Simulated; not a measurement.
## Ionic part of the dielectric constant of ScF$_{3}$ at 8 GPa, mode by mode

Method: DFT LDA, scalar-relativistic, plane waves, PAW. Cutoff 420 eV, 6×6×6 k-points (Γ-centred), fixed occupations. No spin polarisation. Phonons by linear response, acoustic sum rule imposed.

The structure is cubic, space group Pm-3m (No. 221). Conventional cell: a = 3.888 Å, b = 3.888 Å, c = 3.888 Å, α = 90.00°, β = 90.00°, γ = 90.00°. Sc (site symmetry m-3m) is surrounded by 6 F at 1.94 Å. F (site symmetry 4/mmm) has 2 Sc at 1.94 Å as nearest neighbours.

Other phases may be more stable at this pressure.

The primitive cell has V = 58.77 Å³ and ε∞,zz = 2.298. Each polar mode adds Δε = (4.92064×10⁷/V)·S/ν² along z, with S its oscillator strength in e²/amu, ν in cm⁻¹ and V in Å³.

Task: From these modes, find each Δε and ε0,zz.
```csv
ν (cm⁻¹),S_zz (e²/amu)
151.9,0.1434
587.1,0.6428
```

Result:
```tsv
ν (cm⁻¹)	Δε
151.9	5.20
587.1	1.56
```

The sum is 6.762, so ε0,zz = 9.06; the run's tensor has 9.06.

Task: Where do the longitudinal modes lie for a wave vector along z?

Result: At 228, 776 cm⁻¹. The Lyddane–Sachs–Teller product Π(ν_LO/ν_TO)² = 3.94 matches ε0/ε∞ = 3.94.

Cost: 1 run of about 0.85 core-minutes, on Arm Neoverse V1 (shared hosts).